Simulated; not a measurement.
Input and command of a calculation (plane waves; scalar-relativistic PAW potentials unless the input names others):

```yaml
crystal:
  lattice:
    - [4.0568284328, 0.0, 0.0]
    - [0.0, 3.8133546595, 0.0]
    - [0.0, 0.0, 3.8133546595]
  atoms:
    - { symbol: W, position: [0.0, 0.0, 0.0] }
    - { symbol: O, position: [0.0, 0.0, 0.5] }
    - { symbol: O, position: [0.0, 0.5, 0.0] }
    - { symbol: O, position: [0.5, 0.0, 0.0] }
basis:
  ecutwfc: 420
kpoints:
  mp_grid: { grid: [8, 8, 8] }
hamiltonian:
  xc: pbe
  hubbard: { sites: [{ species: W, l: d, u_eff: 6.2 }] }
scf:
  occupations: { method: gaussian, width: 0.02 }
  max_iter: 60
output:
  forces: true
  eigenvalues: true
  stress: true
total_charge: 10
```

```bash
dft run input.yaml --threads 1 --pin off --max-ram 2560MiB --backend cpu --events-out ev --progress --plain --runs-dir out
```

Abridged log:
```
Basis set: ecut = 420 eV, 1165 PW (Γ), exchange–correlation on 60×54×54 points (8 copies of the dense FFT grid, shifted against one another)
Bands: 15, of which v1, the nominal top of the filled ones, is band 11 counted from 1 (10 counted from 0)
Symmetry: 16 space group operations
k-points: 75 of 512
SCF iter   1: F=—  HF=-12114.033016 eV  |F-HF|=—  |Δ(HF+E_count)|=         —  Δρ=4.47e-1  dr2=1.52e2  ethr=3.10e-3  ⟨swp⟩=6.2  Hψ=7856  notcnv=0
SCF iter   2: F=—  HF=-12094.545893 eV  |F-HF|=—  |Δ(HF+E_count)|=    1.95e1  Δρ=3.55e-1  dr2=7.98e1  ethr=3.10e-3  ⟨swp⟩=3.0  Hψ=3172  notcnv=0  defer=21
SCF iter   3: F=—  HF=-12077.321691 eV  |F-HF|=—  |Δ(HF+E_count)|=    1.72e1  Δρ=3.27e-1  dr2=6.17e1  ethr=3.10e-3  ⟨swp⟩=4.1  Hψ=4058  notcnv=0
SCF iter   4: F=—  HF=-12117.772910 eV  |F-HF|=—  |Δ(HF+E_count)|=    4.05e1  Δρ=6.02e-1  dr2=2.44e2  ethr=3.10e-3  ⟨swp⟩=4.1  Hψ=3867  notcnv=0  defer=3  recentre
SCF iter   5: F=—  HF=-12075.879866 eV  |F-HF|=—  |Δ(HF+E_count)|=    4.19e1  Δρ=1.46e-1  dr2=8.18e0  ethr=3.10e-3  ⟨swp⟩=4.1  Hψ=3524  notcnv=0  defer=16
SCF iter   6: F=—  HF=-12076.703422 eV  |F-HF|=—  |Δ(HF+E_count)|=   8.24e-1  Δρ=1.32e-1  dr2=1.29e1  ethr=3.10e-3  ⟨swp⟩=4.0  Hψ=3114  notcnv=0  defer=22
SCF iter   7: F=—  HF=-12075.976106 eV  |F-HF|=—  |Δ(HF+E_count)|=   7.27e-1  Δρ=6.78e-2  dr2=2.25e0  ethr=3.10e-3  ⟨swp⟩=2.2  Hψ=2013  notcnv=0  defer=19
SCF iter   8: F=—  HF=-12075.731924 eV  |F-HF|=—  |Δ(HF+E_count)|=   2.44e-1  Δρ=4.51e-2  dr2=1.01e0  ethr=3.10e-3  ⟨swp⟩=3.2  Hψ=2530  notcnv=0  defer=13
   ...
SCF iter  11: F=—  HF=-12075.688323 eV  |F-HF|=—  |Δ(HF+E_count)|=   1.38e-2  Δρ=2.88e-2  dr2=5.40e-1  ethr=2.03e-4  ⟨swp⟩=2.8  Hψ=1687  notcnv=0  defer=16
SCF iter  12: F=—  HF=-12075.668457 eV  |F-HF|=—  |Δ(HF+E_count)|=   1.99e-2  Δρ=4.42e-3  dr2=3.34e-3  ethr=2.03e-4  ⟨swp⟩=3.1  Hψ=2151  notcnv=0  defer=15
SCF iter  13: F=—  HF=-12075.668317 eV  |F-HF|=—  |Δ(HF+E_count)|=   1.40e-4  Δρ=4.01e-3  dr2=3.84e-3  ethr=1.52e-5  ⟨swp⟩=1.9  Hψ=1462  notcnv=0  defer=9
SCF iter  14: F=—  HF=-12075.667946 eV  |F-HF|=—  |Δ(HF+E_count)|=   3.71e-4  Δρ=2.25e-3  dr2=1.56e-3  ethr=1.52e-5  ⟨swp⟩=1.1  Hψ=1117  notcnv=0  defer=8
SCF iter  15: F=—  HF=-12075.667791 eV  |F-HF|=—  |Δ(HF+E_count)|=   1.55e-4  Δρ=3.25e-4  dr2=4.24e-5  ethr=7.09e-6  ⟨swp⟩=1.5  Hψ=1150  notcnv=0  defer=9
SCF iter  16: F=—  HF=-12075.667788 eV  |F-HF|=—  |Δ(HF+E_count)|=   2.58e-6  Δρ=3.35e-5  dr2=6.50e-7  ethr=1.93e-7  ⟨swp⟩=1.9  Hψ=1264  notcnv=0  defer=9
SCF iter  17: F=—  HF=-12075.667788 eV  |F-HF|=—  |Δ(HF+E_count)|=   1.78e-8  Δρ=1.69e-5  dr2=1.56e-7  ethr=2.96e-9  ⟨swp⟩=2.1  Hψ=1460  notcnv=0  defer=9
SCF iter  18: F=-12075.667788 eV  HF=-12075.667788 eV  |F-HF|=6.38e-9  |Δ(HF+E_count)|=   6.84e-9  Δρ=4.06e-6  dr2=8.34e-9  ethr=4.55e-10  ⟨swp⟩=7.0  Hψ=5954  notcnv=0
SCF 1 converged in 18 iterations: F = -12075.667788 eV  dr2 = 8.34e-9
SCF converged after 18 iterations
Free energy (F): -12075.667788 eV
Harris-Foulkes:  -12075.667788 eV  (|F-HF|=6.38e-9)
Internal energy: -12075.666385 eV  (E = F + TS)
E sigma→0 (E₀):  -12075.667087 eV
Entropy (-TS):   -0.001403 eV (-0.351 meV/atom)
Fermi energy:    -7.497893 eV
--- Forces (eV/Å), atoms counted from 1 ---
  atom   1  W      0.00000000     0.00000000     0.00000000
  atom   2  O      0.00000000     0.00000000     0.00000000
  atom   3  O      0.00000000     0.00000000     0.00000000
  atom   4  O      0.00000000     0.00000000     0.00000000
--- Stress (GPa, compression-positive) ---
        8.303835       0.000000       0.000000
        0.000000      47.750413       0.000000
        0.000000       0.000000      47.750413
  P = ⅓ Tr σ = 34.6016 GPa (346.016 kbar)
Occupation matrices written to <dir>
```

Task: What should be changed?

Result: The fault is a net charge on a solid that should be neutral, 10 electrons a cell too few, offset by a uniform background, so that energy and pressure hang on that convention (total_charge: not typed → 10, the first being the value of the sound run). Setting it back cures it. The run converged all the same, with a total energy on another zero, pressure 34.60 GPa (with the neutralising background of the charged cell), largest force 0.000 eV/Å, no gap on the mesh, so convergence alone doesn't show that an input is right. A reference run on usual settings, whose relaxation ended at this geometry, converged, and the end of its own relaxation has pressure -8.99 GPa, largest force 0.000 eV/Å, gap on the mesh 0.84 eV (its cell was held, or driven to that pressure on purpose).

Time: 5.2 s on 1 thread of Intel(R) Xeon(R) 6975P-C (Granite Rapids), on a shared host, peak memory 0.44 GiB.